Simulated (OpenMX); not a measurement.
Crystal: MgSe.

```
CELL_PARAMETERS angstrom
0.00000 2.79632 2.79632
2.79632 0.00000 2.79632
2.79632 2.79632 0.00000
ATOMIC_POSITIONS crystal
Se 0.50000 0.50000 0.50000
Mg 0.00000 0.00000 0.00000
```

The cell isn't the ideal one: volume scaled by 1.08.

```yaml
Program: OpenMX 3.8.5
Task: relaxation of cell and atoms
Functional: PBE
Dispersion: D3
Potentials_or_basis: OpenMX 2013 PBE set, Se7.0-s3p2d2, Mg7.0-s3p2d1, grid cutoff 500 Ry
k_mesh: 5 × 5 × 5
Occupations: fermi-dirac, width 0.05 eV
Spin: collinear spin, ferromagnetic start
Starting_moments: "[0.5, 0.0] μB"
```

At the start: pressure -3.5 GPa; volume 21.87 Å³/atom.

Question: How do energy, volume and symmetry change on relaxing?

Answer: Over 3 steps the energy falls by 16.0 meV/atom and the volume is 20.56 Å³/atom (-6.0 %); space group Fm-3m (No. 225, to 0.05 Å); moment 0.00 μB per cell.

The path:
| step | energy change (eV) | largest force (eV/Å) | pressure (GPa) | volume (Å³) |
| --- | --- | --- | --- | --- |
| 1 | 0.0000 | 0.0000 | -3.52 | 43.73 |
| 2 | -0.0093 | 0.0000 | -2.96 | 43.28 |
| 3 | -0.0320 | 0.0000 | -0.03 | 41.11 |

Final structure:
```
Se Mg
1.0
     0.00486    2.74184    2.74184
     2.74184    0.00486    2.74184
     2.74181    2.74181    0.00489
Se Mg
1 1
Direct
  0.50000 0.50000 0.50000
  0.00000 0.00000 0.00000
```

Caveat: volumes in these bases differ from converged ones by about 1 %, for some elements by several; the basis of atomic orbitals isn't converged, which shifts pressures, moduli and gaps.

Timing: the PBE+D3 cell relaxation behind this (2 atoms in its input) needed 3.9 min on one thread of Arm Neoverse V1. The host was shared with other jobs.
